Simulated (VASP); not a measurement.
Write the native input for VASP 6.6.1 that does the following.

```yaml
Task: single point
Functional: PBE
Potentials_or_basis: VASP PAW PBE potentials, release 64 (V_sv, H)
Cutoff: 520 eV
k_mesh: 16 × 16 × 16
Occupations: fermi-dirac, width 0.15 eV
Spin: no spin polarisation
Dipole_correction: no
Further_INCAR_settings: ALGO = Fast; EDIFF = 1e-06; NBANDS = 14
```

The structure of VH2 lies in POSCAR:

```
VH2
1.0
    0.0000000000      2.1076070192      2.1076070192
    2.1076070192      0.0000000000      2.1076070192
    2.1076070192      2.1076070192      0.0000000000
V H
1 2
Direct
    0.0000000000      0.0000000000      0.0000000000
    0.2500000000      0.2500000000      0.2500000000
    0.7500000000      0.7500000000      0.7500000000
```

The cell isn't the ideal one: cell and atoms relaxed tightly for response.

The input as run:

INCAR

```
SYSTEM = VH2
ALGO     = Fast           ! electronic algorithm
EDIFF    = 1E-6           ! SCF threshold, eV
ENCUT    = 520            ! plane-wave cutoff, eV
GGA      = PE             ! functional
ISIF     = 2              ! what is computed and relaxed
ISMEAR   = -1             ! smearing method
LASPH    = .TRUE.         ! aspherical terms in the spheres
LCHARG   = .FALSE.        ! write CHGCAR
LREAL    = .FALSE.        ! projectors in reciprocal space
LWAVE    = .FALSE.        ! write WAVECAR
NBANDS   = 14             ! bands
NELM     = 100            ! most SCF steps
PREC     = Accurate       ! precision mode
SIGMA    = 0.15           ! smearing width, eV
```

KPOINTS

```
k-points
0
G
  16 16 16
  0 0 0
```

Potentials or basis: VASP PAW PBE potentials, release 64 (V_sv, H).

The run is started by

```console
$ cat potpaw_PBE.64/V_sv/POTCAR potpaw_PBE.64/H/POTCAR > POTCAR
$ mpirun -np 1 vasp_std > vasp.out
```

Results of the run:

The pressure is 0.0 GPa and the band gap on the k mesh is none (metal or under the smearing width).

Run time: 18 s on 1 thread of Intel(R) Xeon(R) Platinum 8488C (Sapphire Rapids) (shared host), peak memory 0.16 GiB.
